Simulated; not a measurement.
Runs of the program on TaRu. Symmetry: Pm-3m, No. 221, cubic system. Conventional cell: a = 3.187 Å, b = 3.187 Å, c = 3.187 Å, α = 90.00°, β = 90.00°, γ = 90.00°. Ta (site symmetry m-3m) has 8 Ru at 2.76 Å as nearest neighbours. Ru (site symmetry m-3m) is surrounded by 8 Ta at 2.76 Å.

```csv
task,level,cell,cutoff (eV),points for each segment of the path,gap on the mesh (eV),pressure (GPa),relaxed volume (Å³/atom)
relaxation of cell and atoms,BLYP,relaxed,420,-,none,0.0,16.62
band structure,BLYP,as given,420,14,none,6.3,-
band structure,r2SCAN,as given,500,14,none,-7.4,-
relaxation of cell and atoms,revPBE,relaxed,420,-,none,0.0,(a)
```

Alike in all rows: potentials or basis built-in PAW; no spin polarisation; k mesh 8 × 8 × 8; smearing fermi-dirac 0.05 eV.

Problem. Estimate the missing entries.

Solution. (a) 16.18.

Caveats: the PAW data sets come from PBE, with cores solved anew for the run's functional, which leaves a small shift of forces and pressure; the plane-wave basis is chosen anew once the cell has moved, so the energies of steps on either side of that aren't comparable (some runs); spin-orbit coupling is left out, which moves the levels of the heavy elements (some runs).

A k mesh can miss the band edges, and the runs leave out spin-orbit coupling on Ru, Ta.

A gap of «none» marks a metal or a gap under the smearing width.

Runs at the PBE level aren't shown here.

Wall time of the runs with 2 atoms in the input: BLYP band structure, 1.7 s; revPBE cell relaxation, 3.7 s; r2SCAN band structure, 4 s; BLYP cell relaxation, 4.8 s. They ran on 2 threads of Arm Neoverse V1. Launch command: `dft run input.yaml --threads 2 --pin off --max-ram 5632MiB --backend cpu --events-out ev --progress --plain --runs-dir out`. This isn't a like-for-like benchmark. The hosts were shared with other jobs. The program was a development build.
